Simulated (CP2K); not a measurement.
Runs of CP2K 2026.2 on ThSb. It takes space group Fm-3m (No. 225, cubic). Conventional cell: a = 6.318 Å, b = 6.318 Å, c = 6.318 Å, α = 90.00°, β = 90.00°, γ = 90.00°. Th (site symmetry m-3m) is surrounded by 6 Sb at 3.16 Å. Sb (site symmetry m-3m) is surrounded by 6 Th at 3.16 Å. 

| potentials or basis | gap on the mesh (eV) | pressure (GPa) |
| --- | --- | --- |
| GTH_POTENTIALS Th GTH-PBE-q12; POTENTIAL_UZH Sb GTH-PBE-q5; TZVP-MOLOPT-SR-GTH, TZVP-MOLOPT-PBE-GTH basis | none | 2.3 |
| GTH_POTENTIALS Th GTH-PBE-q12; POTENTIAL_UZH Sb GTH-PBE-q5; TZV2P-MOLOPT-SR-GTH, TZV2P-MOLOPT-PBE-GTH basis | none | 2.2 |
| GTH_POTENTIALS Th GTH-PBE-q12; POTENTIAL_UZH Sb GTH-PBE-q5; DZVP-MOLOPT-SR-GTH, ccGRB-D basis | none | 2.5 |
| GTH_POTENTIALS Th GTH-PBE-q12, Sb GTH-PBE-q5; TZVP-MOLOPT-SR-GTH basis | none | 2.2 |
| GTH_POTENTIALS Th GTH-PBE-q12, Sb GTH-PBE-q5; DZVP-MOLOPT-SR-GTH basis | none | (a) |
| GTH_POTENTIALS Th GTH-PBE-q12; POTENTIAL_UZH Sb GTH-PBE-q5; DZVP-MOLOPT-SR-GTH, DZVP-MOLOPT-PBE-GTH basis | none | 2.5 |

Alike in all rows: task atomic charges; level PBE; no spin polarisation; cell as given; k mesh 7 × 7 × 7; smearing fermi-dirac 0.05 eV.

Task: Fill in the values left out.

Result: (a) 2.1.

Caveats: spin-orbit coupling is left out, which moves the levels of the heavy elements; the basis of atomic orbitals isn't converged, which shifts pressures, moduli and gaps.

A k mesh can miss the band edges, and the runs leave out spin-orbit coupling on Sb, Th.

A gap of «none» marks a metal or a gap under the smearing width.

Cost: 6 timed runs behind this (inputs of 2 atoms) took 37 s to 2 min of wall time each (median 46 s), on 4 threads of AMD EPYC 9R45 (Zen 5). Launch command: `OMP_NUM_THREADS=4 cp2k.psmp -i thsb_charges.inp -o thsb_charges.out`. The hosts were shared, so the times are rough.
